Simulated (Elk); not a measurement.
## Bands of TiSe

```
CELL_PARAMETERS angstrom
3.55900 0.00000 0.00000
-1.77950 3.08218 0.00000
0.00000 0.00000 6.22000
ATOMIC_POSITIONS crystal
Ti 0.00000 0.00000 0.00000
Ti 0.00000 0.00000 0.50000
Se 0.33333 0.66667 0.25000
Se 0.66667 0.33333 0.75000
```

Atoms are numbered in the order listed.

The cell comes from COD entry 9008919, which wasn't checked; take it as a given geometry.

Computed with DFT, PBE, all-electron APW+lo, Dirac cores, scalar-relativistic bands in Elk 11.2.3 with local patches.

Sampling and basis: a Γ-centred 11×11×6 k mesh, Fermi–Dirac smearing of 0.0816 eV, R·Kmax = 8 on the mean sphere radius, lmax = 10, no spin polarisation; no run of a second program bears this one out, and levels, gaps and moments can depend on Elk's basis and start.

Points in fractions of the reciprocal vectors of this cell: Γ (0, 0, 0), M (0.5, 0, 0), K (0.333, 0.333, 0), A (0, 0, 0.5), L (0.5, 0, 0.5), H (0.333, 0.333, 0.5). The path joins them by straight lines in the order Γ–M–K–Γ–A–L–H–A–L; legs that retrace an earlier one aren't tabulated. Energies are in eV from the Fermi level.

List the levels at L between -5 and 5 eV.

-4.60 (×2), -4.01 (×2), -1.05 (×2), 1.22 (×2), 1.44 (×2), 2.03 (×2), 2.92 (×2), 3.47 (×2).

List the levels at Γ between -5 and 5 eV.

-4.22 (×2), -2.35, -1.89, -1.69 (×2), -0.46 (×2), -0.42 (×2), 1.18 (×2), 2.34, 3.31, 3.40, 3.98 (×2).

List the levels at M between -5 and 5 eV.

-4.94, -4.48, -3.40, -2.04, -0.29, 0.70, 1.09, 1.28, 1.42, 1.90, 2.31, 3.52, 3.70, 4.08.

What is the band gap?

none: bands cross the Fermi level, a metal.

The Elk run behind this (4 atoms in its input) took 3.4 min of wall time on one thread (processor not recorded).
